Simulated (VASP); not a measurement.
Set up this calculation in VASP 6.6.1, as the native input.

| Property | Result |
| --- | --- |
| Task | single point |
| Functional | PBEsol |
| Potentials or basis | VASP PAW PBE potentials, release 64 (Mg, Te) |
| Cutoff | 520 eV |
| k mesh | 9 × 9 × 4 |
| Occupations | gaussian, width 0.02 eV |
| Spin | no spin polarisation |
| Dipole correction | no |
| Further INCAR settings | ALGO = Fast; EDIFF = 1e-06; NBANDS = 16 |

The structure of MgTe lies in POSCAR:

```
MgTe
1.0
    4.7186965003     -0.0125304056      0.0414502184
   -2.3701998997      3.9792664178     -0.0657437278
    0.0675163500     -0.0846727500      7.7027799000
Mg Te
2 2
Direct
    0.3355226679      0.6632127402     -0.0025706558
    0.6676177228      0.3372883081      0.4967315754
    0.3315855494      0.6701358536      0.3713441515
    0.6652740599      0.3293630982      0.8744949290
```

The cell isn't the ideal one: all atoms moved at random, cell strained at random.

One way to write it, as run:

INCAR

```
SYSTEM = MgTe
  PREC = Accurate
  ENCUT = 520
  EDIFF = 1E-6
  ISMEAR = 0
  SIGMA = 0.02
  LREAL = .False.
  LASPH = .True.
  NELM = 100
  ALGO = Fast
  ISIF = 2
  LWAVE = .False.
  LCHARG = .False.
  GGA = PS
  NBANDS = 16
```

KPOINTS

```
regular mesh
0
Gamma
  9 9 4
  0 0 0
```

Potentials or basis: VASP PAW PBE potentials, release 64 (Mg, Te).

Launch:

```bash
$ cat potpaw_PBE.64/Mg/POTCAR potpaw_PBE.64/Te/POTCAR > POTCAR
$ mpirun -np 1 vasp_std > vasp.out
```

It gave:

- Pressure: -2.3 GPa
- Largest force: 0.188 eV/Å
- Band gap on the k mesh: 1.98 eV, direct

Caveat: the PAW data sets were made with another functional, which shifts forces and pressure a little; spin-orbit coupling is left out, which moves the levels of the heavy elements.

It took 2.6 min on 1 thread of Intel(R) Xeon(R) 6975P-C (Granite Rapids) (shared host), peak memory 0.53 GiB.
